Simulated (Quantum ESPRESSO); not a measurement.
## LaP: zone-centre phonons under several settings

```
CELL_PARAMETERS angstrom
0.00000 3.01250 3.01250
3.01250 0.00000 3.01250
3.01250 3.01250 0.00000
ATOMIC_POSITIONS crystal
La 0.00000 0.00000 0.00000
P 0.50000 0.50000 0.50000
```

All runs used Quantum ESPRESSO 7.5; k mesh 8 × 8 × 8; relaxed cell; no spin polarisation; cutoff 612 eV.

```csv
level,potentials,occupations,volume (Å³/atom),lowest optical mode without the field (cm⁻¹)
PBEsol,GBRV 1.5 PBEsol,"cold, width 0.272 eV",26.71,155
PBE,GBRV 1.5 PBE,"cold, width 0.136 eV",27.74,120
LDA,GBRV 1.5 LDA,"cold, width 0.136 eV",?,?
```

What stands in the row left open?

Volume 26.19 Å³/atom; lowest optical mode without the field 131 cm⁻¹.

Time and hardware: 3 timed runs behind this needed 11 to 12 min of wall time each, on one thread of Intel Xeon Platinum 8259CL (Skylake/Cascade Lake). The hosts were shared with other jobs.
